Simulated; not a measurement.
# GaN: random displacements

Level of theory: DFT PBE, scalar-relativistic, plane waves, PAW. Settings: plane waves to 420 eV, k-mesh 6×6×6 (Γ-centred), Gaussian smearing 0.05 eV. No spin polarisation. Energies are free energies at this smearing, counted from the undisturbed cell; pressure is positive in compression.

The undisturbed cell (as given, not relaxed at this level; this zinc-blende form isn't the usual structure):

```
Ga N
1.0
     4.50700    0.00000    0.00000
     0.00000   -4.50700    0.00000
     0.00000    0.00000   -4.50700
Ga N
4 4
Cartesian
  0.0000 -2.2535 -2.2535
  2.2535 0.0000 -2.2535
  2.2535 -2.2535 0.0000
  0.0000 0.0000 0.0000
  3.3803 -3.3803 -3.3803
  1.1268 -1.1268 -3.3803
  1.1268 -3.3803 -1.1268
  3.3803 -1.1268 -1.1268
```

The atoms are displaced (Å, in the unstrained cell):

| atom | ux | uy | uz |
| --- | --- | --- | --- |
| Ga1 | 0.379 | 0.051 | -0.390 |
| Ga2 | 0.071 | -0.056 | -0.096 |
| Ga3 | 0.157 | -0.474 | 0.406 |
| Ga4 | 0.339 | 0.003 | 0.483 |
| N5 | -0.410 | -0.187 | 0.055 |
| N6 | -0.221 | 0.052 | 0.295 |
| N7 | -0.079 | 0.358 | -0.171 |
| N8 | -0.236 | 0.253 | -0.581 |

The cell is not strained.

Task: What are the energy change, the stress and the forces?

Result: ΔE = 4694.6 meV/atom; stress (xx, yy, zz, yz, xz, xy; compression positive) (104.26, 205.77, 110.49, -138.09, 48.46, -34.76) GPa.
| atom | Fx (eV/Å) | Fy | Fz |
| --- | --- | --- | --- |
| Ga1 | -19.70 | -32.23 | 15.25 |
| Ga2 | -27.91 | 16.48 | -7.17 |
| Ga3 | -22.31 | 35.39 | -35.64 |
| Ga4 | -6.71 | 9.47 | -11.11 |
| N5 | 28.96 | -23.59 | 20.44 |
| N6 | 19.44 | 25.81 | -10.06 |
| N7 | 1.96 | -4.21 | 5.58 |
| N8 | 26.27 | -27.12 | 22.71 |

Cost: 1 run of about 0.54 core-minutes, on Intel Xeon Platinum 8488C (Sapphire Rapids) (shared hosts).